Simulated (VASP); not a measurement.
## AgI in VASP 6.6.1, single-point calculation

INCAR

```
LDAUU = 6.0 0
GGA = PE
NSW = 0
LDAUTYPE = 2
ALGO = Conjugate
LCHARG = .FALSE.
LASPH = .TRUE.
ENCUT = 520
PREC = Accurate
LMAXMIX = 4
LREAL = .FALSE.
EDIFF = 1E-7
LDAUL = 2 -1
SIGMA = 0.02
ISMEAR = -1
NBANDS = 16
NELM = 120
LDAU = .TRUE.
IBRION = -1
NELECT = 17.98
ISIF = 2
LWAVE = .FALSE.
LDAUJ = 0 0
```

KPOINTS

```
KPOINTS created by Atomic Simulation Environment
0
Gamma
8 8 8
0 0 0
```

POSCAR

```
Ag I
 1.0000000000000000
    -0.0000000000000000    3.0625565718549876    3.0625565718549876
     3.0625565718549876   -0.0000000000000000    3.0625565718549876
     3.0625565718549876    3.0625565718549876   -0.0000000000000000
 Ag  I
   1   1
Cartesian
 -0.0000000000000000  0.0000000000000000 -0.0000000000000000
  3.0625565718549876  3.0625565718549876  3.0625565718549876
```

The recommended PBE PAW datasets give the neutral cell 18 valence electrons.

Command

```
mpirun -np 1 vasp_std
```

Task: How does this run end, and what does it give?

Result: It converged. Results: pressure 0.1 GPa.

OSZICAR

```
N       E                     dE             d eps       ncg     rms           ort
DAV:   1     0.908233090637E+02    0.90823E+02   -0.91314E+03   464   0.105E+03
DAV:   2    -0.259647242701E+00   -0.91083E+02   -0.86669E+02   464   0.202E+02
DAV:   3    -0.315032805914E+01   -0.28907E+01   -0.28864E+01   464   0.366E+01
DAV:   4    -0.318652891338E+01   -0.36201E-01   -0.36200E-01   464   0.387E+00
DAV:   5    -0.318700602111E+01   -0.47711E-03   -0.47711E-03   464   0.340E-01
SDA:   6    -0.316726745354E+01    0.19739E-01   -0.47711E-03   464   0.125E+00   0.000E+00
CGA:   7    -0.319457560278E+01   -0.27308E-01   -0.27298E-01   464   0.830E-02   0.224E-03
CGA:   8    -0.319803394028E+01   -0.34583E-02   -0.34339E-02   464   0.121E-02   0.117E-03
CGA:   9    -0.319857738041E+01   -0.54344E-03   -0.54315E-03   464   0.144E-03   0.129E-05
CGA:  10    -0.319864166682E+01   -0.64286E-04   -0.64527E-04   464   0.197E-04  -0.120E-05
CGA:  11    -0.319864912462E+01   -0.74578E-05   -0.72799E-05   464   0.304E-05   0.165E-05
SDA:  12    -0.319865060822E+01   -0.14836E-05   -0.16678E-05   464   0.133E-05  -0.802E-06
SDA:  13    -0.319865081262E+01   -0.20440E-06   -0.25099E-06   464   0.213E-06   0.422E-06
SDA:  14    -0.319865086902E+01   -0.56405E-07   -0.57741E-07   464   0.655E-07   0.976E-07
   1 F= -.31986509E+01 E0= -.31980698E+01  d E =-.116220E-02
```

The cell is charged and sits in a uniform background.

On sound settings PBE gives a gap of 0.68 eV on its mesh and a pressure of 0.5 GPa for the intended cell.

Timing: the VASP run behind this (2 atoms in its input) took 18 s of wall time on one MPI rank of Intel Xeon Platinum 8488C. The host was shared, so the time is rough.
